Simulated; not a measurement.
# AlAs, space group Fm-3m: a convergence test of the k-point mesh

Computed with the program's Python interface.

Run as a notebook:

**Cell 1**
```python
import dft as az
import matplotlib.pyplot as plt
```

**Cell 2**
```python
FUNCTIONAL = 'pbesol'
FILLING = 'fermi_dirac'
```

**Cell 3**
```python
system = (
    az.Lattice.of([0.0, 2.648456, 2.648456], [2.648456, 0.0, 2.648456], [2.648456, 2.648456, 0.0])
    .atom('Al', [0.5, 0.5, 0.5])
    .atom('As', [0.0, 0.0, 0.0])
)
```

**Cell 4**
```python
model = (
    system.calculation()
    .functional(FUNCTIONAL)
    .occupations(FILLING)
)
```

**Cell 5**
```python
rows = []
for value in [(4, 4, 4), (6, 6, 6), (8, 8, 8), (10, 10, 10)]:
    data = model.kpoints(mesh=value).run().report
    rows.append((value, data['free_energy_ev'] / len(data['lattice']['sites']), data['n_iterations'], data['n_kpoints']))
```
Output:
```text
DeckWarning: basis.ecutwfc = 420 eV, auto-derived from the records' recommended cutoffs: set by Al (normal level)
```

**Cell 6**
```python
print('        mesh   F/atom (eV)    iterations      k-points')
for row in rows:
    print(f'{str(row[0]):>12s}  {row[1]:12.5f}  {row[2]:12d}  {row[3]:12d}')
```
Output:
```text
        mesh   F/atom (eV)    iterations      k-points
   (4, 4, 4)   -2668.87253             6             8
   (6, 6, 6)   -2669.02018             6            16
   (8, 8, 8)   -2669.02324             6            29
(10, 10, 10)   -2669.02190             7            47
```

**Cell 7**
```python
for row in rows[:-1]:
    shift = 1000 * (row[1] - rows[-1][1])
    print(f'{row[0]}: {shift:+.2f} meV/atom' + ('  (within 1 meV)' if abs(shift) < 1 else ''))
plt.figure(figsize=(4.5, 3))
plt.plot([str(row[0]) for row in rows], [1000 * (row[1] - rows[-1][1]) for row in rows], 'o-')
plt.xlabel('mesh')
plt.ylabel('F - F(last) (meV/atom)')
plt.tight_layout()
plt.savefig('kconv.png', dpi=100)
```
Output:
```text
(4, 4, 4): +149.37 meV/atom
(6, 6, 6): +1.72 meV/atom
(8, 8, 8): -1.34 meV/atom
```

Reading the output:
- This cell is a computed structure, which may not be the phase found in nature.
- Warnings are shown shortened and without file and line.
- Shifts are counted from the finest mesh, which is itself no proven limit.
- Timing: 4.9 s on 1 thread of Intel(R) Xeon(R) Platinum 8259CL CPU @ 2.50GHz (Skylake/Cascade Lake), with other jobs on the host, peak memory 0.42 GiB.
